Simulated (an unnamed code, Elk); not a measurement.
Core-level binding energy of Ag in AgB2

```yaml
crystal:
  lattice:
    - [3.00000, 0.00000, 0.00000]
    - [-1.50000, 2.59808, 0.00000]
    - [0.00000, 0.00000, 3.24000]
  atoms:
    - { symbol: Ag, position: [0.00000, 0.00000, 0.00000] }
    - { symbol: B, position: [0.33333, 0.66667, 0.50000] }
    - { symbol: B, position: [0.66667, 0.33333, 0.50000] }
```

The cell is entry 1509214 of the Crystallography Open Database, unrelaxed.

Level of theory: DFT with PBEsol, scalar-relativistic, in Elk 11.2.3 (with local patches); a Γ-centred 10×10×8 k mesh, Fermi–Dirac smearing of 0.082 eV, R·Kmax = 7, lmax = 8, sphere radii Ag 2.24, B 1.55 bohr, no spin polarisation. all-electron APW+lo with Dirac cores.

Elk's basis wasn't converged run by run.

Part or all of an electron is taken from a core state of atom 1 (Ag) and put into the lowest empty bands, so the cell stays neutral. The hole repeats at 3.0 Å and is shared by both spins, which makes its energy higher than that of a spin-polarised hole, most of all for deep s shells.

PAW puts the pressure of this cell at 46.9 GPa.

```tsv
hole	ground-state level below the Fermi level (eV)	ΔE per electron (eV)	level below the new Fermi level (eV)	valence charge drawn into the sphere (e)
0.50 in 3d5/2	353.84	360.08	366.65	0.432
0.75 in 3d5/2	353.84	363.37	373.38	?
1.00 in 3d5/2	353.84	366.72	380.45	0.820
```

Problem. Fill in "valence charge drawn into the sphere (e)" for the row "0.75 in 3d5/2".

Solution. 0.632.

Problem. Which two entries should agree by Slater's transition-state argument, and do they?

Solution. The level at half a hole and the energy of the whole hole: 366.65 against 366.72 eV, a difference of -0.07 eV. The whole hole costs 12.9 eV more than the depth of the ground-state level.

Problem. What does the unnamed code give on PAW files with a hole dataset, in the same cell and mesh (cutoff 420 eV, files made under PBE, valence without spin)?

Solution. 3d 368.56 eV. For p, d and f shells these are weighted means of the spin–orbit lines, which lie above the line of higher j. The two programs treat the hole's spin and the core's relativity in different ways, so their absolute values needn't agree.

The f density of states in the atom's sphere (states/eV, from each run's Fermi level), which dipole absorption from the hole's shell reaches:

| E (eV) | ground state | whole hole |
| --- | --- | --- |
| -1.0 | 0.007 | 0.006 |
| -0.5 | 0.009 | 0.004 |
| 0.0 | 0.008 | 0.003 |
| 0.5 | 0.003 | 0.003 |
| 1.0 | 0.002 | 0.003 |
| 1.5 | 0.003 | 0.004 |
| 2.0 | 0.004 | 0.005 |
| 2.5 | 0.004 | 0.006 |
| 3.0 | 0.004 | 0.007 |
| 3.5 | 0.005 | 0.007 |
| 4.0 | 0.006 | 0.009 |
| 4.5 | 0.007 | 0.012 |
| 5.0 | 0.008 | 0.021 |
| 5.5 | 0.012 | 0.030 |
| 6.0 | 0.019 | 0.027 |
| 6.5 | 0.027 | 0.019 |
| 7.0 | 0.027 | 0.018 |
| 7.5 | 0.019 | 0.020 |
| 8.0 | 0.015 | 0.023 |
| 8.5 | 0.018 | 0.022 |
| 9.0 | 0.019 | 0.020 |
| 9.5 | 0.021 | 0.019 |

Wall times with 3 atoms in the input: unnamed code, 4.8 s, on one thread of Intel Xeon Platinum 8488C (Sapphire Rapids). The hosts were shared with other jobs. The unnamed code was a development build.
